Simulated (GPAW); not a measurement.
# BW (Cmcm) in GPAW: phonons with PBE

Aim: the phonons of BW with PBE.

All numbers are computed with GPAW 26.7.0; they aren't measurements. Logs are shortened: lines on timing, memory, paths and dates and some standing lists are left out, and cuts for length are marked. The log counts tension as positive stress, the text compression.

### 1 The structure

The structure is orthorhombic, space group Cmcm (No. 63). Conventional cell: a = 3.162 Å, b = 8.482 Å, c = 3.095 Å, α = 90.00°, β = 90.00°, γ = 90.00°. W (site symmetry m2m) has 7 B at 2.32 to 2.50 Å as nearest neighbours. Around B (site symmetry m2m) lie 2 B at 1.86 Å.

The cell comes from a database or a generator and needn't be the stable form of this composition.

### 2 Phonons, PBE

File run.py:

```python
import json
import numpy as np
from ase import Atoms
from ase.constraints import FixSymmetry
from ase.filters import FrechetCellFilter
from ase.io import read, write
from ase.optimize import BFGS
from phonopy import Phonopy
from phonopy.structure.atoms import PhonopyAtoms
from gpaw import GPAW, PW

atoms = read('POSCAR')

calc = GPAW(mode=PW(800),
            xc='PBE',
            kpts={'size': (6, 6, 6), 'gamma': True},
            occupations={'name': 'fermi-dirac', 'width': 0.05},
            nbands=33,
            convergence={'density': 1e-06, 'eigenstates': 1e-09},
            maxiter=150,
            txt='gpaw.txt')
atoms.calc = calc
atoms.set_constraint(FixSymmetry(atoms))
BFGS(FrechetCellFilter(atoms), trajectory='relax.traj', logfile='-').run(fmax=0.005, steps=40)
atoms.set_constraint()
energy = atoms.get_potential_energy()
forces = atoms.get_forces()
stress = atoms.get_stress()
calc.write('gs.gpw')
write('result.traj', atoms)
print('Cell:', atoms.cell.cellpar().round(4))
print(atoms.get_scaled_positions().round(5))

def force_constants(scale):
    unit = PhonopyAtoms(symbols=atoms.get_chemical_symbols(), cell=atoms.cell[:] * scale**(1 / 3),
                        scaled_positions=atoms.get_scaled_positions())
    ph = Phonopy(unit, supercell_matrix=np.diag([1, 1, 1]), primitive_matrix=np.eye(3), symprec=1e-4)
    ph.generate_displacements(distance=0.02)
    forces = []
    for i, sc in enumerate(ph.supercells_with_displacements):
        a = Atoms(sc.symbols, cell=sc.cell, scaled_positions=sc.scaled_positions, pbc=True)
        c = GPAW(mode=PW(680),
                 xc='PBE',
                 kpts={'size': (6, 6, 6), 'gamma': True},
                 occupations={'name': 'fermi-dirac', 'width': 0.05},
                 nbands=33,
                 convergence={'density': 1e-06, 'eigenstates': 1e-09},
                 maxiter=150,
                 txt=f'disp-{scale:.3f}-{i:02d}.txt')
        a.calc = c
        f = a.get_forces()
        forces.append(f - f.mean(axis=0))
        print(f'displacement {i}: drift', f.mean(axis=0).round(5), flush=True)
    ph.forces = forces
    ph.produce_force_constants()
    ph.symmetrize_force_constants()
    return ph

qpoints = [[0.0, 0.0, 0.0]]
results = {}
for scale in [1.0]:
    ph = force_constants(scale)
    ph.run_qpoints(qpoints)
    nu = ph.qpoints.frequencies * 33.35641  # THz to cm^-1
    results[f'{scale:.3f}'] = nu.tolist()
    for qp, f in zip(qpoints, nu):
        print(scale, np.round(qp, 4), f.round(2))
json.dump(results, open('phonons.json', 'w'))
```

File POSCAR:

```
BW
1.0
    1.5809060600     -4.2411156800      0.0000000000
    1.5809060600      4.2411156800      0.0000000000
    0.0000000000      0.0000000000      3.0951265000
W B
2 2
Direct
    0.1446147700      0.8553852300      0.2500000000
    0.8553852300      0.1446147700      0.7500000000
    0.4389781600      0.5610218400      0.2500000000
    0.5610218400      0.4389781600      0.7500000000
```

Potentials or basis: GPAW PAW data sets (gpaw-data 1.2.1), pw.

Run with:

```
> OMP_NUM_THREADS=1 python run.py
```

gpaw.txt:

```text
__  _  _
 | _ |_)|_||  |
 |__||  | ||/\| - 26.7.0

Input parameters:
  mode=PW(ecut=800.0),
  convergence={'density': 1e-06, 'eigenstates': 1e-09},
  kpts=MonkhorstPack(size=(6, 6, 6), gamma=True),
  maxiter=150,
  nbands=33,
  occupations=Occupations(name='fermi-dirac', width=0.05),
  xc=XC(name='PBE')

Diagonalizing LCAO Hamiltonian
Converting LCAO to pw mode

         B W
       W B

Atoms  # Å, Bohr magnetons
|   | symbol |        x |         y |        z |    initial magnetic moments |
|---|--------|----------|-----------|----------|-----------------------------|
| 0 |      W | 1.580906 |  3.014460 | 0.773782 | ( 0.0000,  0.0000,  0.0000) |
| 1 |      W | 1.580906 | -3.014460 | 2.321345 | ( 0.0000,  0.0000,  0.0000) |
| 2 |      B | 1.580906 |  0.517601 | 0.773782 | ( 0.0000,  0.0000,  0.0000) |
| 3 |      B | 1.580906 | -0.517601 | 2.321345 | ( 0.0000,  0.0000,  0.0000) |
[... 200 lines left out ...]
|         24 |        22.806 |     0.000 |
|         25 |        22.827 |     0.000 |
|        ... |               |           |
|         32 |        33.383 |     0.000 |

No gap
No difference between direct/indirect transitions

Stress tensor  # eV/Ang^3
|         x |         y |         z |
|-----------|-----------|-----------|
| -0.021502 |  0.000000 |  0.000000 |
|  0.000000 | -0.029693 | -0.000000 |
|  0.000000 | -0.000000 | -0.017710 |

Forces  # eV/Ang
|       x |        y |        z |
|---------|----------|----------|
| 0.00000 | -0.05913 | -0.00000 |  # W    0
| 0.00000 |  0.05913 |  0.00000 |  # W    1
| 0.00000 | -0.00409 | -0.00000 |  # B    2
| 0.00000 |  0.00409 |  0.00000 |  # B    3
[... 211 lines left out ...]
|         24 |        22.740 |     0.000 |
|         25 |        22.747 |     0.000 |
|        ... |               |           |
|         32 |        33.311 |     0.000 |

No gap
No difference between direct/indirect transitions

Stress tensor  # eV/Ang^3
|         x |         y |         z |
|-----------|-----------|-----------|
| -0.015930 | -0.000000 |  0.000000 |
| -0.000000 | -0.023364 | -0.000000 |
|  0.000000 | -0.000000 | -0.012036 |

Forces  # eV/Ang
|       x |        y |        z |
|---------|----------|----------|
| 0.00000 | -0.03092 | -0.00000 |  # W    0
| 0.00000 |  0.03092 |  0.00000 |  # W    1
| 0.00000 | -0.01129 | -0.00000 |  # B    2
| 0.00000 |  0.01129 |  0.00000 |  # B    3
[... 212 lines left out ...]
|         24 |        22.511 |     0.000 |
|         25 |        22.543 |     0.000 |
|        ... |               |           |
|         32 |        33.090 |     0.000 |

No gap
No difference between direct/indirect transitions

Stress tensor  # eV/Ang^3
|        x |         y |         z |
|----------|-----------|-----------|
| 0.000484 |  0.000000 |  0.000000 |
| 0.000000 | -0.004559 | -0.000000 |
| 0.000000 | -0.000000 |  0.004323 |

Forces  # eV/Ang
|       x |        y |        z |
|---------|----------|----------|
| 0.00000 |  0.03164 | -0.00000 |  # W    0
| 0.00000 | -0.03164 |  0.00000 |  # W    1
| 0.00000 | -0.02452 | -0.00000 |  # B    2
| 0.00000 |  0.02452 |  0.00000 |  # B    3
[... 210 lines left out ...]
|         24 |        22.503 |     0.000 |
|         25 |        22.536 |     0.000 |
|        ... |               |           |
|         32 |        33.076 |     0.000 |

No gap
No difference between direct/indirect transitions

Stress tensor  # eV/Ang^3
|        x |         y |         z |
|----------|-----------|-----------|
| 0.001174 |  0.000000 |  0.000000 |
| 0.000000 | -0.003601 | -0.000000 |
| 0.000000 | -0.000000 |  0.004723 |

Forces  # eV/Ang
|       x |        y |        z |
|---------|----------|----------|
| 0.00000 |  0.02097 | -0.00000 |  # W    0
| 0.00000 | -0.02097 |  0.00000 |  # W    1
| 0.00000 | -0.01996 | -0.00000 |  # B    2
| 0.00000 |  0.01996 |  0.00000 |  # B    3
[... 211 lines left out ...]
|         23 |        22.340 |     0.000 |
|         24 |        22.491 |     0.000 |
|        ... |               |           |
|         32 |        33.040 |     0.000 |

No gap
No difference between direct/indirect transitions

Stress tensor  # eV/Ang^3
|        x |         y |         z |
|----------|-----------|-----------|
| 0.002281 |  0.000000 |  0.000000 |
| 0.000000 | -0.001321 | -0.000000 |
| 0.000000 | -0.000000 |  0.004424 |

Forces  # eV/Ang
|       x |        y |        z |
|---------|----------|----------|
| 0.00000 | -0.02953 | -0.00000 |  # W    0
| 0.00000 |  0.02953 |  0.00000 |  # W    1
| 0.00000 |  0.00092 | -0.00000 |  # B    2
| 0.00000 | -0.00092 |  0.00000 |  # B    3
[... 37 lines left out ...]
K-points  # in reciprocal-cell coordinates
|     |                                coordinates |     weight |
|-----|--------------------------------------------|------------|
|   0 | (  0.00000000,   0.00000000,   0.00000000) | 0.00462963 |
|   1 | (  0.00000000,   0.00000000,   0.16666667) | 0.00925926 |
|   2 | (  0.00000000,   0.00000000,   0.33333333) | 0.00925926 |
|   3 | (  0.00000000,   0.00000000,   0.50000000) | 0.00462963 |
|   4 | (  0.16666667,  -0.16666667,  -0.33333333) | 0.00925926 |
|   5 | (  0.16666667,  -0.16666667,  -0.16666667) | 0.00925926 |
|   6 | (  0.16666667,  -0.16666667,   0.00000000) | 0.00925926 |
|   7 | ( 
[... cut ...]
|

Plane wave coefficients: 2174
Cutoff: 800.0 eV

Spin-components: 1 (collinear spins)
Bands:           33
Projectors:      22
Spin-degeneracy: 2
Datatype:        complex128

Parallelization:
  kpt:    1
  domain: 1
  band:   1
[... 145 lines left out ...]
|         23 |        22.350 |     0.000 |
|         24 |        22.495 |     0.000 |
|        ... |               |           |
|         32 |        33.055 |     0.000 |

No gap
No difference between direct/indirect transitions

Stress tensor  # eV/Ang^3
|        x |         y |         z |
|----------|-----------|-----------|
| 0.000691 |  0.000000 |  0.000000 |
| 0.000000 | -0.000266 | -0.000000 |
| 0.000000 | -0.000000 |  0.001186 |

Forces  # eV/Ang
|       x |        y |        z |
|---------|----------|----------|
| 0.00000 | -0.04233 | -0.00000 |  # W    0
| 0.00000 |  0.04233 |  0.00000 |  # W    1
| 0.00000 |  0.01106 | -0.00000 |  # B    2
| 0.00000 | -0.01106 |  0.00000 |  # B    3
[... 210 lines left out ...]
|         23 |        22.361 |     0.000 |
|         24 |        22.493 |     0.000 |
|        ... |               |           |
|         32 |        33.071 |     0.000 |

No gap
No difference between direct/indirect transitions

Stress tensor  # eV/Ang^3
|         x |         y |         z |
|-----------|-----------|-----------|
| -0.000128 |  0.000000 |  0.000000 |
|  0.000000 |  0.000107 | -0.000000 |
|  0.000000 | -0.000000 |  0.000010 |

Forces  # eV/Ang
|       x |        y |        z |
|---------|----------|----------|
| 0.00000 | -0.02099 | -0.00000 |  # W    0
| 0.00000 |  0.02099 |  0.00000 |  # W    1
| 0.00000 |  0.00689 | -0.00000 |  # B    2
| 0.00000 | -0.00689 |  0.00000 |  # B    3
[... 210 lines left out ...]
|         23 |        22.365 |     0.000 |
|         24 |        22.491 |     0.000 |
|        ... |               |           |
|         32 |        33.079 |     0.000 |

No gap
No difference between direct/indirect transitions

Stress tensor  # eV/Ang^3
|         x |         y |         z |
|-----------|-----------|-----------|
| -0.000313 |  0.000000 |  0.000000 |
|  0.000000 |  0.000130 | -0.000000 |
|  0.000000 | -0.000000 | -0.000051 |

Forces  # eV/Ang
|       x |        y |        z |
|---------|----------|----------|
| 0.00000 | -0.00340 | -0.00000 |  # W    0
| 0.00000 |  0.00340 |  0.00000 |  # W    1
| 0.00000 |  0.00168 | -0.00000 |  # B    2
| 0.00000 | -0.00168 |  0.00000 |  # B    3

# Writing to gs.gpw (mode='')
```

stdout:

```text
Step          Energy          fmax
BFGS:    0      -38.046468        0.308093
BFGS:    1      -38.048866        0.243050
BFGS:    2      -38.052255        0.047794
BFGS:    3      -38.052380        0.049533
BFGS:    4      -38.052694        0.046424
BFGS:    5      -38.052790        0.040727
BFGS:    6      -38.052983        0.042665
BFGS:    7      -38.053052        0.021169
BFGS:    8      -38.053065        0.003432
Cell: [  4.5619   4.5619   3.0917  90.      90.     139.3333]
[[0.14491 0.85509 0.25   ]
 [0.85509 0.14491 0.75   ]
 [0.43961 0.56039 0.25   ]
 [0.56039 0.43961 0.75   ]]
displacement 0: drift [-0. -0.  0.]
displacement 1: drift [ 0.  0. -0.]
displacement 2: drift [ 0.  0. -0.]
displacement 3: drift [-0. -0.  0.]
1.0 [0. 0. 0.] [ -0.    -0.     0.   159.7  164.05 191.23 466.3  486.35 541.92 573.06
 578.2  674.58]
```

disp-1.000-00.txt:

```text
__  _  _
 | _ |_)|_||  |
 |__||  | ||/\| - 26.7.0

Input parameters:
  mode=PW(ecut=680.0),
  convergence={'density': 1e-06, 'eigenstates': 1e-09},
  kpts=MonkhorstPack(size=(6, 6, 6), gamma=True),
  maxiter=150,
  nbands=33,
  occupations=Occupations(name='fermi-dirac', width=0.05),
  xc=XC(name='PBE')
[... 201 lines left out ...]
|         13 |        10.745 |     2.000 |
|         14 |        12.410 |     2.000 |
|         15 |        13.937 |     2.000 |
[... 8 lines left out ...]
|         24 |        22.415 |     0.000 |
|         25 |        22.526 |     0.000 |
|        ... |               |           |
|         32 |        33.197 |     0.000 |

No gap
No difference between direct/indirect transitions

Forces  # eV/Ang
|        x |        y |        z |
|----------|----------|----------|
| -0.08501 |  0.27531 | -0.16126 |  # W    0
|  0.01652 | -0.15025 |  0.06276 |  # W    1
|  0.02644 | -0.08839 |  0.02128 |  # B    2
|  0.04205 | -0.03667 |  0.07722 |  # B    3
```

It took 17 min on 1 thread of Intel Xeon Platinum 8375C at 2.90GHz (Ice Lake), shared host; peak memory 0.63 GiB.

What came out:

```
Free energy                            : -38.0531 eV
Relaxed volume                         : 10.48 Å³/atom
Relaxed cell                           : a = 4.562 Å, b = 4.562 Å, c = 3.092 Å, α = 90.00°, β = 90.00°, γ = 139.33°
Space group after relaxing (to 0.05 Å) : Cmcm (No. 63)
Pressure after relaxing                : 0.0 GPa
Largest force after relaxing           : 0.003 eV/Å
Band gap on the k mesh                 : none (metal or under the smearing width)
Highest phonon frequency at Γ          : 675 cm⁻¹
```

Forces on the atoms (eV/Å):
```
W    0.000 -0.003  0.000
W    0.000  0.003  0.000
B    0.000  0.002  0.000
B    0.000 -0.002  0.000
```

Final structure:
```
W B
1.0
     1.58519   -4.27767    0.00000
     1.58519    4.27767    0.00000
     0.00000    0.00000    3.09168
W B
2 2
Direct
  0.14491 0.85509 0.25000
  0.85509 0.14491 0.75000
  0.43961 0.56039 0.25000
  0.56039 0.43961 0.75000
```

Phonon frequencies in cm⁻¹ (negative: imaginary):
```
              q point                                frequencies
(0.000, 0.000, 0.000)  0 0 0 160 164 191 466 486 542 573 578 675
```

Caveat: the cutoff is short for stress and forces, so pressures can be off by a GPa or more. The run has no spin-orbit coupling, so splittings on W are missing.
